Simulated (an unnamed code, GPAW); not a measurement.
HBr: GLLB-SC, run from Python

These are simulated results from GPAW 26.7.0, not measurements. The cell began as a measured structure and was relaxed with r2SCAN+rVV10 in plane waves (unnamed code). All runs are without spin polarisation.

Space group Cmc2_1 (No. 36), orthorhombic; conventional cell a = 6.113 Å, b = 5.226 Å, c = 5.383 Å, 21.49 Å³ an atom. H has 1 Br at 1.45 Å; Br has 1 H at 1.45 Å.

GLLB-SC is a model potential. Its fundamental gap is the Kohn-Sham gap plus a derivative discontinuity, which the script evaluates at the band edges among the listed k points. Its total energy isn't variational and serves nothing here.

The script, run.py:

```python
import json
from ase import Atoms
from gpaw import GPAW, PW, FermiDirac

atoms = Atoms(['H', 'H', 'Br', 'Br'],
              cell=[[3.056278, -2.613009, -0.0], [3.056278, 2.613009, -0.0], [-0.0, -0.0, 5.382782]],
              scaled_positions=[[0.940096, 0.059904, 0.184339], [0.059904, 0.940096, 0.684339], [0.742713, 0.257287, -0.005339], [0.257287, 0.742713, 0.494661]],
              pbc=True)
calc = GPAW(mode=PW(400), xc='GLLBSC', kpts={'size': (4, 4, 4), 'gamma': True},
            occupations=FermiDirac(0.02), maxiter=100, legacy_gpaw=True, txt='gpaw.txt')
atoms.calc = calc
res = {'energy': atoms.get_potential_energy(force_consistent=True)}
res['electrons'] = calc.get_number_of_electrons()
res['k'] = calc.get_ibz_k_points().tolist()
res['levels'] = [calc.get_eigenvalues(kpt=i).tolist() for i in range(len(res['k']))]
points = [[0.0, 0.0, 0.0], [0.5, 0.5, 0.0], [0.567259, 0.432741, 0.0], [0.432741, -0.432741, 0.0], [0.0, 0.0, -0.5], [0.432741, -0.432741, -0.5], [0.567259, 0.432741, -0.5], [0.5, 0.5, -0.5], [0.5, 0.0, 0.0]]
bands = calc.fixed_density(kpts=points, symmetry='off', nbands=round(res['electrons']) // 2 + 6, convergence={'bands': -2}, txt='bands.txt')
res['points'] = [bands.get_eigenvalues(kpt=i).tolist() for i in range(len(points))]
homo, lumo = bands.get_homo_lumo()
potential = calc.hamiltonian.xc.response.calculate_discontinuity_potential(homo, lumo)
res['discontinuity'] = bands.hamiltonian.xc.response.calculate_discontinuity(potential)
json.dump(res, open('results.json', 'w'))
print('free energy (eV):', round(res['energy'], 5))
```

Command: `python run.py`.

The log gpaw.txt, trimmed of paths, versions and times, then the last line on the terminal. An iter line gives the energy in eV and the logarithms of the changes of orbitals (plane waves alone) and density (c: converged):

```
___ ___ ___ _ _ _
 |   |   |_  | | | |

 | | | | | . | | | |

 |__ |  _|___|_____|  26.7.0
 |___|_|

Input parameters:
  kpts: {gamma: True,
         size: (4, 4, 4)}
  maxiter: 100
  mode: {ecut: 400.0,
         name: pw}
  occupations: {fixmagmom: False,
                name: fermi-dirac,
                width: 0.02}
  xc: GLLBSC

System changes: positions, numbers, cell, pbc, initial_charges, initial_magmoms

Initialize ...

species:
  H:
    name:    Hydrogen
    Z:       1.0
    valence: 1
    core:    0
    charge:  0.0  # [|e|]
    compensation charges:
      type: gauss
      rc: 0.15  # [Å]
      lmax: 2
    cutoffs:
      filter: 0.85  # [Å]
      core: 0.53  # [Å]
    projectors
    | kind |    occ | energy [eV] | rcut [Å] |

    |------|--------|-------------|----------|

    |   1s |  1.000 |     -10.450 |    0.476 |

    |    s |        |      16.761 |    0.476 |

    |    p |        |       0.000 |    0.476 |

    Using partial waves for H as LCAO basis

  Br:
    name:    Bromine
    Z:       35.0
    valence: 7
    core:    28
    charge:  0.0  # [|e|]
    compensation charges:
      type: gauss
      rc: 0.35  # [Å]
      lmax: 2
    cutoffs:
      filter: 1.98  # [Å]
      core: 2.38  # [Å]
    projectors
    | kind |    occ | energy [eV] | rcut [Å] |

    |------|--------|-------------|----------|

    |   4s |  2.000 |     -23.401 |    1.111 |

    |   4p |  5.000 |     -11.410 |    1.111 |

    |    s |        |       3.810 |    1.111 |

    |    p |        |      15.801 |    1.111 |

    |    d |        |       0.000 |    1.111 |

    Using partial waves for Br as LCAO basis

Reference energy: -141733.887245  # eV

Spin-paired calculation

Convergence criteria:
 Maximum [total energy] change in last 3 cyles: 0.0005 eV / valence electron
 Maximum integral of absolute [dens]ity change: 0.0001 electrons / valence electron
 Maximum integral of absolute [eigenst]ate change: 4e-08 eV^2 / valence electron
 Maximum number of scf [iter]ations: 100
 (Square brackets indicate name in SCF output, whereas a 'c' in
 the SCF output indicates the quantity has converged.)

Symmetries present (total): 2

  ( 1  0  0)  ( 0 -1  0)
  ( 0  1  0)  (-1  0  0)
  ( 0  0  1)  ( 0  0  1)

64 k-points: 4 x 4 x 4 Monkhorst-Pack grid + [1/8,1/8,1/8]
24 k-points in the irreducible part of the Brillouin zone
       k-points in crystal coordinates                weights
   0:     0.00000000    0.00000000    0.00000000          1/64
   1:     0.00000000    0.00000000    0.25000000          2/64
   2:     0.00000000    0.00000000    0.50000000          1/64
   3:     0.25000000   -0.25000000   -0.25000000          2/64
   4:     0.25000000   -0.25000000    0.00000000          2/64
   5:     0.25000000   -0.25000000    0.25000000          2/64
   6:     0.25000000   -0.25000000    0.50000000          2/64
   7:     0.25000000    0.00000000   -0.25000000          4/64
   8:     0.25000000    0.00000000    0.00000000          4/64
   9:     0.25000000    0.00000000    0.25000000          4/64
          ...
  23:     0.50000000    0.50000000    0.50000000          1/64

Wave functions: Plane wave expansion
  Cutoff energy: 400.000 eV
  Number of coefficients (min, max): 1544, 1582
  Pulay-stress correction: 0.000000 eV/Ang^3 (de/decut=0.000000)
  Using FFTW library
  ScaLapack parameters: grid=1x1, blocksize=None
  Wavefunction extrapolation:
    Improved wavefunction reuse through dual PAW basis

Occupation numbers: Fermi-Dirac:
  width: 0.0200  # eV

Eigensolver
   Davidson(niter=2)

Densities:
  Coarse grid: 20*20*25 grid
  Fine grid: 40*40*50 grid
  Total Charge: 0.000000

Density mixing:
  Method: separate
  Backend: msr1
  Linear mixing parameter: 0.05
  old densities: 10
  Width of damping distribution: 1.1
  Damping of long wavelength oscillations: 20

Hamiltonian:
  XC and Coulomb potentials evaluated on a 40*40*50 grid
  Using the GLLBSC Exchange-Correlation functional
  External potential:
    NoExternalPotential

XC parameters: GLLBSC functional being used consists of
  -----------------------------------------------------------------------
  | Weight | Module     | Description                                   |

  -----------------------------------------------------------------------
  |  1.000 | SCREENING  | GGA_X_PBE_SOL with 2 nearest neighbor stencil |

  |  1.000 | RESPONSE   | eps=0.0500 eV                                 |

  |  1.000 | XC         | GGA_C_PBE_SOL with 2 nearest neighbor stencil |

  -----------------------------------------------------------------------

Total number of cores used: 1

Number of atoms: 4
Number of atomic orbitals: 10
Number of bands in calculation: 10
Number of valence electrons: 16
Bands to converge: occupied

... initialized

Initializing position-dependent things.

Density initialized from atomic densities
Creating initial wave functions:
  10 bands from LCAO basis set
Positions:
   0 H      3.056278   -2.299950    0.992257    ( 0.0000,  0.0000,  0.0000)
   1 H      3.056278    2.299950    3.683648    ( 0.0000,  0.0000,  0.0000)
   2 Br     3.056278   -1.268423   -0.028739    ( 0.0000,  0.0000,  0.0000)
   3 Br     3.056278    1.268423    2.662652    ( 0.0000,  0.0000,  0.0000)

Unit cell:
           periodic     x           y           z      points  spacing
  1. axis:    yes    3.056278   -2.613009   -0.000000    20     0.1986
  2. axis:    yes    3.056278    2.613009   -0.000000    20     0.1986
  3. axis:    yes   -0.000000   -0.000000    5.382782    25     0.2153

  Lengths:   4.021026   4.021026   5.382782
  Angles:   90.000000  90.000000  81.058531

Effective grid spacing dv^(1/3) = 0.2049

iter:   1   -11.618634
iter:   2   -12.582579   -1.12  -1.10
iter:   3   -11.897377   -1.94  -1.01
iter:   4   -11.628068   -1.65  -1.22
iter:   5   -11.688352   -2.20  -1.17
iter:   6   -11.468206   -2.66  -1.01
iter:   7   -11.465670   -4.21  -1.16
iter:   8   -11.389695   -2.60  -1.16
iter:   9   -11.431964   -2.24  -1.36
iter:  10   -11.453919   -3.44  -2.15
iter:  11   -11.452712   -4.97  -2.58
iter:  12   -11.464442   -4.33  -2.49
iter:  13   -11.464579   -6.03  -3.49
iter:  14   -11.464936c  -6.61  -3.58
iter:  15   -11.464851c  -8.06c -4.61c

Converged after 15 iterations.

Energy contributions relative to reference atoms: (reference = -141733.887245)

Kinetic:        +45.296965
Potential:      -45.707725
External:        +0.000000
XC:             -11.282776
Entropy (-ST):   -0.000000
Local:           +0.228685
SIC:             +0.000000
--------------------------
Free energy:    -11.464851
Extrapolated:   -11.464851

GLLBSC response reference energy: -2.97805 eV (from HOMO)

Showing only first 2 kpts
 Kpt  Band  Eigenvalues  Occupancy
  0     6     -3.30345    2.00000
  0     7     -2.97820    2.00000
  0     8      2.45796    0.00000
  0     9      3.25930    0.00000

  1     6     -3.41833    2.00000
  1     7     -3.05513    2.00000
  1     8      3.26234    0.00000
  1     9      3.77478    0.00000

Fermi level: -1.66405

Gap: 5.352 eV
Transition (v -> c):
  (s=0, k=0, n=7, [0.00, 0.00, 0.00]) -> (s=0, k=21, n=8, [0.50, 0.50, 0.00])
Direct/indirect transitions are different
Direct gap: 5.436 eV
Transition at: (s=0, k=0, n=7, [0.00, 0.00, 0.00])

free energy (eV): -11.46485
```

The gap in the log is over the mesh alone; results.json adds the listed points. GLLB-SC gives a gap of 7.61 eV (5.352 eV Kohn-Sham over the listed points plus 2.263 eV discontinuity). On the same cell, plane-wave PBE (unnamed code, 6×6×6 k points and the special points) gives a gap of 4.61 eV and r2SCAN a gap of 5.24 eV; on shared hosts these took about 8 and 18 core-seconds on the 4-atom cell. Semilocal gaps usually lie below measured ones.

Spin-orbit coupling is left out.
